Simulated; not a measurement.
Here is a calculation.

input.yaml

```yaml
crystal:
  lattice:
    - [-1.443, 1.443, 1.443]
    - [1.443, -1.443, 1.443]
    - [1.443, 1.443, -1.443]
  atoms:
    - { symbol: Fe, position: [0.0, 0.0, 0.0] }
hamiltonian:
  xc: pbesol
  pseudopotentials: { kind: paw }
kpoints:
  mp_grid: { grid: [13, 13, 13] }
scf:
  occupations: { method: fermi_dirac, width: 0.05 }
output:
  forces: true
  stress: true
  eigenvalues: true
  write_density: true
  write_potential: true
  elf: true
  volumetric_format: npy
```

Potentials or basis: built-in PAW.

Command:

```sh
$ dft run input.yaml --threads 2 --pin off --max-ram 5632MiB --backend cpu --events-out ev --progress --plain --runs-dir out
```

Question: Estimate the pressure.

Answer: -34.9 GPa.

Question: Estimate the band gap on the k mesh.

Answer: None (metal or under the smearing width).

Caveat: the pressure on the cell as given is tens of GPa; the run has no spin polarisation; the PAW data sets come from PBE, with cores solved anew for the run's functional, which leaves a small shift of forces and pressure. Spin polarisation is off, so any magnetic state and its effect on volume and gap are missing.

Run time: the PBEsol single point behind this took 0.86 s (wall time) on 2 threads of Arm Neoverse V1, with a peak memory of 0.27 GiB. The host was shared, so the time is rough. The program was a development build.
